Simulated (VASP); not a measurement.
# BaO: single point with HSE(alpha, omega)

BaO:

```
Ba O
1.0
     3.81863    0.00000    0.00000
    -1.90932    3.30703    0.00000
     0.00000    0.00000    6.65420
Ba O
2 2
Direct
  0.66667 0.33333 0.75000
  0.33333 0.66667 0.25000
  0.00000 0.00000 0.00000
  0.00000 0.00000 0.50000
```

The cell comes from a database or a generator and needn't be the stable form of this composition.

* Program: VASP 6.6.1
* Task: single point
* Functional: HSE(alpha, omega)
* Potentials or basis: VASP PAW PBE potentials, release 64 (Ba_sv, O)
* Cutoff: 520 eV
* k mesh: 4 × 4 × 2
* Occupations: fermi-dirac, width 0.05 eV
* Spin: no spin polarisation

| Property | Result |
| --- | --- |
| Pressure | -0.3 GPa |
| Band gap on the k mesh | 3.42 eV, indirect (least direct gap 3.50 eV) |

Stress tensor (GPa, compression positive):
```
-0.24  0.00  0.00
 0.00 -0.24  0.00
 0.00  0.00 -0.39
```

Levels at points of the mesh, in eV from the valence-band top:
```csv
k point,band 12,band 13,band 14,band 15,band 16,band 17,band 18,band 19,band 20
"(0.00, 0.00, 0.00)",-1.05,-1.05,-0.94,-0.94,0.00,4.22,5.01,5.23,6.28
"(0.50, 0.00, 0.00)",-1.53,-1.22,-0.74,-0.31,-0.08,3.42,5.95,6.10,8.27
"(0.00, 0.00, 0.50)",-1.28,-1.03,-1.03,-1.03,-1.03,5.13,5.13,6.68,6.68
"(0.50, 0.00, 0.50)",-1.17,-1.13,-1.13,-0.92,-0.92,4.77,4.77,6.60,6.60
```

Run time: 3.6 min on 1 thread of Intel(R) Xeon(R) Platinum 8559C (Emerald Rapids) (shared host), peak memory 0.29 GiB.

Caveat: the k mesh is coarse (spacing up to 0.47 Å⁻¹), so the values aren't converged, least of all with exact exchange; the PAW data sets were made with another functional, which shifts forces and pressure a little; spin-orbit coupling is left out, which moves the levels of the heavy elements. A k mesh can miss the band edges.
